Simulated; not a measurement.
## Substitutions in MgS

Theory: DFT PBEsol, scalar-relativistic, plane waves, PAW. (420 eV cutoff, 6×6×4 k-mesh, Gaussian smearing of 0.02 eV, no spin polarisation)

Starting point, cell and atoms relaxed:

```cif
data_structure
_symmetry_space_group_name_H-M 'P6_3mc'
_symmetry_Int_Tables_number 186
_cell_length_a 4.0288
_cell_length_b 4.0288
_cell_length_c 6.4152
_cell_angle_alpha 90.000
_cell_angle_beta 90.000
_cell_angle_gamma 120.000
_cell_volume 90.18
loop_
_atom_site_label
_atom_site_type_symbol
_atom_site_symmetry_multiplicity
_atom_site_Wyckoff_symbol
_atom_site_fract_x
_atom_site_fract_y
_atom_site_fract_z
_atom_site_occupancy
Mg1 Mg 2 b 0.66667 0.33333 0.49626 1
S1 S 2 b 0.33333 0.66667 0.37874 1
```

Each substitution replaces an element on all its sites; cell and atoms are then relaxed within the symmetry of the start. The crystals needn't be the stable forms of their compositions. Lengths are those of the primitive cell. Mesh and smearing follow each crystal's size and gap, and all runs are without spin polarisation.

Spin-orbit coupling is left out, which matters for the bands and energies of heavy elements.

Task: Give the relaxed structure after Mg→Ca.

Result:
```cif
data_structure
_symmetry_space_group_name_H-M 'P6_3/mmc'
_symmetry_Int_Tables_number 194
_cell_length_a 4.7536
_cell_length_b 4.7536
_cell_length_c 5.5757
_cell_angle_alpha 90.000
_cell_angle_beta 90.000
_cell_angle_gamma 120.000
_cell_volume 109.11
loop_
_atom_site_label
_atom_site_type_symbol
_atom_site_symmetry_multiplicity
_atom_site_Wyckoff_symbol
_atom_site_fract_x
_atom_site_fract_y
_atom_site_fract_z
_atom_site_occupancy
Ca1 Ca 2 d 0.66667 0.33333 0.25000 1
S1 S 2 c 0.33333 0.66667 0.25000 1
```
The structure is hexagonal, space group P6_3/mmc (No. 194). Conventional cell: a = 4.754 Å, b = 4.754 Å, c = 5.576 Å, α = 90.00°, β = 90.00°, γ = 120.00°. Ca (site symmetry -6m2) has 5 S at 2.74 to 2.79 Å as nearest neighbours. S (site symmetry -6m2) is surrounded by 5 Ca at 2.74 to 2.79 Å.

Task: Give the relaxed structure after S→Te.

Result:
```cif
data_structure
_symmetry_space_group_name_H-M 'P6_3mc'
_symmetry_Int_Tables_number 186
_cell_length_a 4.5620
_cell_length_b 4.5620
_cell_length_c 7.4079
_cell_angle_alpha 90.000
_cell_angle_beta 90.000
_cell_angle_gamma 120.000
_cell_volume 133.52
loop_
_atom_site_label
_atom_site_type_symbol
_atom_site_symmetry_multiplicity
_atom_site_Wyckoff_symbol
_atom_site_fract_x
_atom_site_fract_y
_atom_site_fract_z
_atom_site_occupancy
Mg1 Mg 2 b 0.66667 0.33333 0.49899 1
Te1 Te 2 b 0.33333 0.66667 0.37601 1
```
It takes space group P6_3mc (No. 186, hexagonal). The conventional cell has a = 4.562 Å, b = 4.562 Å, c = 7.408 Å, α = 90.00°, β = 90.00°, γ = 120.00°. Around Mg (site symmetry 3m) lie 4 Te at 2.79 Å. Around Te (site symmetry 3m) lie 4 Mg at 2.79 Å.

Run times: 9 of the runs behind this (inputs of 4 atoms) needed 10 to 76 s of wall time each (median 18 s), on one thread of Arm Neoverse V1 or Arm Neoverse V2. Launch command: `dft run input.yaml --threads 1 --pin off --max-ram 2560MiB --backend cpu --events-out ev --progress --plain --runs-dir out`. The hosts were shared with other jobs. The program was a development build.
